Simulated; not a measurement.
**CdAg: further runs on the relaxed cell**

One table from this session's results is given with a row withheld; the runs are named, their logs left out.

Method: DFT r2SCAN, scalar-relativistic, plane waves, PAW.

1 further run of the same task is left out (set aside as unsound or not needed).

**The starting structure**

The structure is cubic, space group Pm-3m (No. 221). The conventional cell has a = 3.346 Å, b = 3.346 Å, c = 3.346 Å, α = 90.00°, β = 90.00°, γ = 90.00°. Cd (site symmetry m-3m) has 8 Ag at 2.90 Å in its first shell of neighbours. Around Ag (site symmetry m-3m) lie 8 Cd at 2.90 Å.

Coordinates:

```
Cd Ag
1.0
     3.34644    0.00000    0.00000
     0.00000    3.34644    0.00000
     0.00000    0.00000    3.34644
Cd Ag
1 1
Direct
  0.50000 0.50000 0.50000
  0.00000 0.00000 0.00000
```

This cell was relaxed beforehand with the same method: volume 18.74 Å³/atom, gap on the mesh none (metal).

The first run:

The input, input.yaml:

```yaml
crystal:
  lattice:
    - [3.346435154, 0.0, 0.0]
    - [0.0, 3.346435154, 0.0]
    - [0.0, 0.0, 3.346435154]
  atoms:
    - { symbol: Cd, position: [0.5, 0.5, 0.5] }
    - { symbol: Ag, position: [0.0, 0.0, 0.0] }
basis:
  ecutwfc: 500
kpoints:
  mp_grid: { grid: [12, 12, 12] }
  band_path:
    path:
      - [[0.0, 0.0, 0.0], [0.0, 0.5, 0.0], [0.5, 0.5, 0.0], [0.0, 0.0, 0.0], [0.5, 0.5, 0.5], [0.0, 0.5, 0.0]]
      - [[0.5, 0.5, 0.5], [0.5, 0.5, 0.0]]
    npoints: 14
hamiltonian:
  xc: r2scan
scf:
  occupations: { method: gaussian, width: 0.1 }
  n_extra_bands: 6
output:
  forces: true
  stress: true
  eigenvalues: true
  populations: true
  dos: { projected: true, de: 0.02, nscf_kmesh: { grid: [18, 18, 18] } }
  bader: true
  write_density: true
  write_potential: true
  elf: true
  volumetric_format: npy
```

Command:

```
dft run input.yaml --threads 1 --pin off --max-ram 2560MiB --backend cpu --events-out ev --progress --plain --runs-dir out
```

Among the steps run: Electronic structure at the relaxed geometry; The cell as listed, for comparison; Volume × 0.97; The cell scaled to 1.03 of its volume; Volume × 0.94; Point at V/V0 = 1.06; The cell scaled to 0.91 of its volume; Point at V/V0 = 1.10; Volume × 0.88.

One of the session's tables, all rows but one given; the rest of the session is left out.

It belongs to the step «Fit of the equation of state». 

| volume (Å³/atom) | energy above the lowest point (meV/atom) | pressure (GPa) |
| --- | --- | --- |
| 16.489 | 96.4 | 15.83 |
| 17.051 | 50.3 | 10.63 |
| 17.613 | 20.7 | 6.36 |
| 18.176 | 4.7 | 2.85 |
| 18.738 | 0.0 | -0.03 |
| 19.300 | ? | ? |
| 19.862 | 16.3 | -4.31 |
| 20.612 | 41.5 | -6.32 |

Estimate the missing values for volume (Å³/atom) = 19.300.

Worked estimate for «energy above the lowest point (meV/atom)». A straight line through the neighbours (18.738, 0.0) and (19.862, 16.3) gives 0.0 + (16.3 − 0.0) × (19.300 − 18.738) / (19.862 − 18.738) = 8.2; a parabola fitted to 4 rows on both sides gives 4.6.

**Answer.** energy above the lowest point (meV/atom): 4.4; pressure (GPa): -2.39. In «energy above the lowest point (meV/atom)» the line misses by +3.8 and the parabola by +0.2.

Wall-clock times with 2 atoms in the input, where recorded: r2SCAN single point (9 runs), 5.8 to 28 s each; r2SCAN cell relaxation, 35 s. They ran on one thread of Arm Neoverse V2. The times give a sense of scale, and aren't a controlled comparison. The hosts were shared, so the times are rough. The program was a development build.
